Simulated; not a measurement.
A surface is cut from this relaxed crystal of MoC:

```
Mo C
1.0
     2.91644    0.00000    0.00000
    -1.45822    2.52572    0.00000
     0.00000    0.00000    2.82400
Mo C
1 1
Direct
  0.00000 0.00000 0.00000
  0.33333 0.66667 0.50000
```

Miller indices refer to the conventional cell of P-6m2 (No. 187), a = 2.916 Å, b = 2.916 Å, c = 2.824 Å, α = 90.00°, β = 90.00°, γ = 120.00°.

These are results of DFT PBE, scalar-relativistic, plane waves, PAW, not measurements. Cutoff 420 eV, Gaussian smearing of 0.10 eV, no spin polarisation. A dipole correction acts along the normal.

A relaxed slab with low-index faces, about a nanometre thick, has these properties:

```json
{"Surface energy (mean of both faces)": "4.41 J/m²", "Work function": "4.70 eV (top), 6.15 eV (bottom)", "Dipole of the slab along +c, per cell": "0.06 e·Å"}
```

Task: Which low-index plane was cut, and which atoms end it?

Result: The (001) plane, with Mo in the top plane and C in the bottom one as cut, before relaxation. The planes from bottom to top: C, Mo, C, Mo, C, Mo, C, Mo.

Wall-clock times, where recorded: PBE single point (2 runs, 2 to 8 atoms), 3.3 to 24 s each; PBE cell relaxation (2 atoms), 55 s; PBE relaxation (8 atoms), 2.1 min. They ran on one thread (processor not recorded). This isn't a like-for-like benchmark. The program was a development build.
